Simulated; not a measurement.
AlRh: where the heat goes in a short trajectory

Computed with an electronic-structure code, DFT PBE, scalar-relativistic, plane waves, PAW. The runs took a 420 eV cutoff, a shifted (0.5, 0.5, 0.5 steps) 2×2×2 mesh and Fermi–Dirac smearing (0.05 eV). The mesh is coarse. No spin polarisation.

16 atoms start on the lattice sites below (V = 213.2 Å³, 1.01 times the source cell's; static pressure 1.41 GPa, largest force component 0.00 eV/Å) with velocities drawn for 450 K; constant energy, fixed cell, 45 steps of 6 fs.

```xyz
16
Lattice="0.0000 0.0000 -5.9744 0.0000 -5.9744 0.0000 -5.9744 0.0000 0.0000" Properties=species:S:1:pos:R:3 pbc="T T T"
Al   -2.9872   -2.9872   -2.9872
Al   -2.9872   -2.9872    0.0000
Al   -2.9872    0.0000   -2.9872
Al   -2.9872    0.0000    0.0000
Al    0.0000   -2.9872   -2.9872
Al    0.0000   -2.9872    0.0000
Al    0.0000    0.0000   -2.9872
Al    0.0000    0.0000    0.0000
Rh   -1.4936   -1.4936   -1.4936
Rh   -1.4936   -1.4936   -4.4808
Rh   -1.4936   -4.4808   -1.4936
Rh   -1.4936   -4.4808   -4.4808
Rh   -4.4808   -1.4936   -1.4936
Rh   -4.4808   -1.4936   -4.4808
Rh   -4.4808   -4.4808   -1.4936
Rh   -4.4808   -4.4808   -4.4808
```

| t (fs) | T (K) | kinetic energy (meV/atom) | potential energy over the first frame (meV/atom) | P with the kinetic part (GPa) |
| --- | --- | --- | --- | --- |
| 0.0 | 450 | 54.5 | 0.0 | 1.88 |
| 18.0 | 201 | 24.4 | 30.9 | 2.83 |
| 36.0 | 102 | 12.3 | 43.0 | 3.17 |
| 54.0 | 230 | 27.8 | 27.1 | 2.56 |
| 72.0 | 218 | 26.4 | 28.8 | 2.69 |
| 90.0 | 256 | 31.0 | 24.1 | 2.67 |
| 108.0 | 285 | 34.5 | 20.4 | 2.55 |
| 126.0 | 192 | 23.2 | 32.1 | 2.75 |
| 144.0 | 235 | 28.5 | 26.5 | 2.59 |
| 162.0 | 164 | 19.9 | 35.3 | 2.89 |
| 180.0 | 203 | 24.6 | 30.6 | 2.84 |
| 198.0 | 306 | 37.1 | 17.8 | 2.47 |
| 216.0 | 231 | 28.0 | 27.2 | 2.73 |
| 234.0 | 217 | 26.3 | 28.9 | 2.65 |
| 252.0 | 238 | 28.8 | 26.1 | 2.56 |
| 270.0 | 120 | 14.5 | 41.0 | 3.11 |

T counts 3N − 3 degrees of freedom. Means over every step of the second half, not only the rows shown: T = 218 K, kinetic energy 26.4 meV/atom, potential energy 28.7 meV/atom, P = 2.71 GPa.

Problem. Does the potential energy follow equipartition for harmonic vibrations?

Solution. In a harmonic crystal each vibration holds as much potential as kinetic energy on average, here 26.4 meV/atom. The run has 28.7, a ratio of 1.09. That is near one, as for a crystal vibrating about its sites. At constant energy a start from the lattice sites hands about half of the kinetic energy to the potential, so T should settle near 225 K. The time step adds a little: a Verlet scheme lowers a mode's mean kinetic energy against its potential energy by the factor 1 − (ωΔt)²/4. So short a run gives a rough mean.

Problem. Split the rise of pressure into the kinetic part and the rest. Can a thermal Grüneisen parameter be estimated?

Solution. The program counts the kinetic part as N k_B T/V = 0.23 GPa. The pressure lies 1.30 GPa over the static one in all, so the forces add 1.07 GPa. For a harmonic mode with ω ∝ V^(−γ) and an amplitude that scales with the cell, the forces add (2γ − 2/3)U/V, which needs no equipartition; when U equals the kinetic energy K, this and the kinetic part 2K/(3V) sum to the Mie–Grüneisen γE_th/V. With U = N × 28.7 meV, γ = 1/3 + V ΔP_forces/(2U) = 1.89, for harmonic vibrations a mean over the modes weighted by their potential energy, for uniform scaling of the cell (in a layered or otherwise anisotropic crystal this differs from γ under hydrostatic pressure). Most solids fall between 1 and 3, and tetrahedral, framework and layered ones often lower; anharmonic motion and pressure swings in a cell of 16 atoms make this value uncertain by tenths or more.

Cost: 1 run of about 6.4 core-minutes (earlier runs that led there not counted), on Arm Neoverse V1 (shared hosts).